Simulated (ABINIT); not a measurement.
# TiRh in ABINIT: the effect of functional

TiRh:

```
Rh Ti
1.0
     2.98800    0.00000    0.00000
     0.00000    2.98800    0.00000
     0.00000    0.00000    3.35000
Rh Ti
1 1
Direct
  0.00000 0.00000 0.00000
  0.50000 0.50000 0.50000
```

Alike in all runs:

| Item | Value |
| --- | --- |
| Program | ABINIT 10.8.3 (patched build) |
| Task | single point |
| Potentials or basis | JTH PAW PBE v2.0 |
| Cutoff | 517 eV |
| k mesh | 9 × 9 × 8 |
| Occupations | fermi-dirac, width 0.05 eV |
| Spin | no spin polarisation |

Q: One run gave: pressure 4.5 GPa. Which functional did it use?
A. PBEsol
B. PBE
C. BLYP
D. WC
E. RPBE

A: E.

```tsv
functional	pressure (GPa)
PBE	0.6
LDA	-11.5
PBEsol	-6.4
RPBE	4.5
BLYP	8.1
AM05	-7.0
r2SCAN	-3.2
SCAN	-4.2
revPBE	3.4
PW91	0.5
WC	-5.5
```

Caveats: the PAW data sets were made with another functional, which shifts forces and pressure a little (some runs).

Cost: 11 timed runs behind this (inputs of 2 atoms) needed 43 s to 2.9 min of wall time each (median 49 s), on one thread of Arm Neoverse V2. Of these: PBE single point, 43 s; SCAN single point, 2.9 min. Each time covers all that its run computed. The hosts were shared, so the times are rough.
